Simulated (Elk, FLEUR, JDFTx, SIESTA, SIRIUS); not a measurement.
## GaSb: 5 runs at one level of theory

```
CELL_PARAMETERS angstrom
0.00000 3.05900 3.05900
3.05900 0.00000 3.05900
3.05900 3.05900 0.00000
ATOMIC_POSITIONS crystal
Sb 0.75000 0.75000 0.75000
Ga 0.00000 0.00000 0.00000
```

Alike in all runs: task equation of state; functional LDA; k mesh 8 × 8 × 8; occupations fermi-dirac, width 0.05 eV; no spin polarisation; no spin-orbit coupling. LDA stands for any of its common fits.

```tsv
program and potentials	plane-wave cutoff (eV)	notes	equilibrium volume (Å³/atom)	bulk modulus (GPa)
FLEUR, all-electron, FLAPW	-	-	27.66	54.6
SIESTA, files PseudoDojo sr-lda-0.4.1-standard, DZP (energy shift 0.003 Ry; two zetas on semicore shells)	-	atomic basis	27.71	53.7
SIRIUS, all-electron FP-LAPW, apw+lo standard	-	-	27.65	52.8
JDFTx, PseudoDojo-SR-LDA-0.4.1-standard with smoothed tails	1143	-	27.65	54.7
Elk, all-electron APW+lo, large basis	-	-	27.68	54.2
```

The equilibrium volume spans 27.65 (JDFTx, PseudoDojo-SR-LDA-0.4.1-standard with smoothed tails) to 27.71 Å³/atom (SIESTA, files PseudoDojo sr-lda-0.4.1-standard, DZP (energy shift 0.003 Ry; two zetas on semicore shells)), with all-electron results at 27.65 to 27.68. The bulk modulus spans 52.8 (SIRIUS, all-electron FP-LAPW, apw+lo standard) to 54.7 GPa (JDFTx, PseudoDojo-SR-LDA-0.4.1-standard with smoothed tails), with all-electron results at 52.8 to 54.6. Rows in atomic bases carry the error of their basis and grid, which can be large.

The functional is the same throughout but for its coding, so the spread measures potentials, basis and numerics; runs on potential files found faulty are left out.

Wall time of the runs with 2 atoms in the input, where recorded: LDA equation of state in SIESTA, 5.8 min on one thread of Intel Xeon 6975P-C (Granite Rapids). The hosts were shared with other jobs, which can slow a run.
